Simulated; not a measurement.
**TiCo3: how settings move the results**

This session on TiCo3 sets out to sweep the fraction of exact exchange in HSE06.

Program: an electronic-structure code. Level of theory: DFT PBE, scalar-relativistic, plane waves, PAW for the base; runs at other levels say so in their headings and inputs. These are calculated values, not measurements.

1 further run of the same task is left out (set aside as unsound or not needed).

**1. The structure to begin with**

The structure is cubic, space group Pm-3m (No. 221). The conventional cell has a = 3.614 Å, b = 3.614 Å, c = 3.614 Å, α = 90.00°, β = 90.00°, γ = 90.00°. Ti (site symmetry m-3m) has 12 Co at 2.56 Å as nearest neighbours. Co (site symmetry 4/mmm) has 4 Ti at 2.56 Å and 8 Co at 2.56 Å as nearest neighbours.

As a file:

```xyz
4
Lattice="3.6140 0.0000 0.0000 0.0000 3.6140 0.0000 0.0000 0.0000 3.6140" Properties=species:S:1:pos:R:3 pbc="T T T"
Ti    0.0000    0.0000    0.0000
Co    0.0000    1.8070    1.8070
Co    1.8070    0.0000    1.8070
Co    1.8070    1.8070    0.0000
```

Source of the structure: the Crystallography Open Database. It is taken as it stands there.

**2. The base run, which the others are set against**

input.yaml

```yaml
crystal:
  lattice:
    - [3.614, 0.0, 0.0]
    - [0.0, 3.614, 0.0]
    - [0.0, 0.0, 3.614]
  atoms:
    - { symbol: Ti, position: [0.0, 0.0, 0.0], spin: -0.43 }
    - { symbol: Co, position: [0.0, 0.5, 0.5], spin: 1.24 }
    - { symbol: Co, position: [0.5, 0.0, 0.5], spin: 1.24 }
    - { symbol: Co, position: [0.5, 0.5, 0.0], spin: 1.24 }
basis:
  ecutwfc: 420
kpoints:
  mp_grid: { grid: [12, 12, 12] }
hamiltonian:
  xc: pbe
scf:
  occupations: { method: gaussian, width: 0.1 }
output:
  forces: true
  stress: true
  eigenvalues: true
  populations: true
  write_density: true
  write_potential: true
  elf: true
  volumetric_format: npy
magnetization:
  spin_polarized: true
```

Its results, from an earlier run: -4469.7908 eV/atom at zero smearing, pressure -1.49 GPa, largest force 0.000 eV/Å, no gap on the mesh, site moments Ti -0.40, Co +1.12 (×3) μB, in 13 SCF cycles and 24 s.

**3. Fraction of exact exchange in HSE06 set to 0.05**

input.yaml

```yaml
crystal:
  lattice:
    - [3.614, 0.0, 0.0]
    - [0.0, 3.614, 0.0]
    - [0.0, 0.0, 3.614]
  atoms:
    - { symbol: Ti, position: [0.0, 0.0, 0.0], spin: -0.44 }
    - { symbol: Co, position: [0.0, 0.5, 0.5], spin: 1.23 }
    - { symbol: Co, position: [0.5, 0.0, 0.5], spin: 1.23 }
    - { symbol: Co, position: [0.5, 0.5, 0.0], spin: 1.23 }
basis:
  ecutwfc: 420
kpoints:
  mp_grid: { grid: [6, 6, 6] }
hamiltonian:
  xc: { preset: hse06, exx: 0.05 }
scf:
  occupations: { method: gaussian, width: 0.1 }
output:
  forces: true
  stress: true
  eigenvalues: true
  populations: true
magnetization:
  spin_polarized: true
```

The run is started by

```sh
> dft run input.yaml --threads 1 --pin off --max-ram 2560MiB --backend cpu --events-out ev --progress --plain --runs-dir out
```

**4. Fraction of exact exchange in HSE06 set to 0.15**

Edit input.yaml of step 3 so:

```diff
@@ -15,3 +15,3 @@
 hamiltonian:
-  xc: { preset: hse06, exx: 0.05 }
+  xc: { preset: hse06, exx: 0.15 }
 scf:
```

**5. Fraction of exact exchange in HSE06: 0.25**

Edit input.yaml of step 4 so:

```diff
@@ -15,3 +15,3 @@
 hamiltonian:
-  xc: { preset: hse06, exx: 0.15 }
+  xc: { preset: hse06, exx: 0.25 }
 scf:
```

**6. Fraction of exact exchange in HSE06: 0.5**

Edit input.yaml of step 5 so:

```diff
@@ -15,3 +15,3 @@
 hamiltonian:
-  xc: { preset: hse06, exx: 0.25 }
+  xc: { preset: hse06, exx: 0.5 }
 scf:
```

(Steps that only read results are left out.)

**Question.** What does this series show? Wanted: gap on the mesh.

**Answer**, as computed:

| quantity | value |
| --- | --- |
| gap on the mesh (eV) by fraction of exact exchange in HSE06 | 0.05: metal; 0.15: metal; 0.25: metal; 0.5: metal |

What this shows: No run finds a gap on its mesh. The largest site moment goes from 1.22 μB (0.05) to 1.66 μB (0.5). Other magnetic orders or occupations could lie lower; they were not searched in full.

Timing: 5 of the runs behind this (inputs of 4 atoms) took 38 s to 4.1 min of wall time each (median 3.3 min), on one thread of Arm Neoverse V1 or Intel Xeon Platinum 8488C (Sapphire Rapids). Of these: PBE single point, 38 s. The hosts were shared, and the program was a development build.
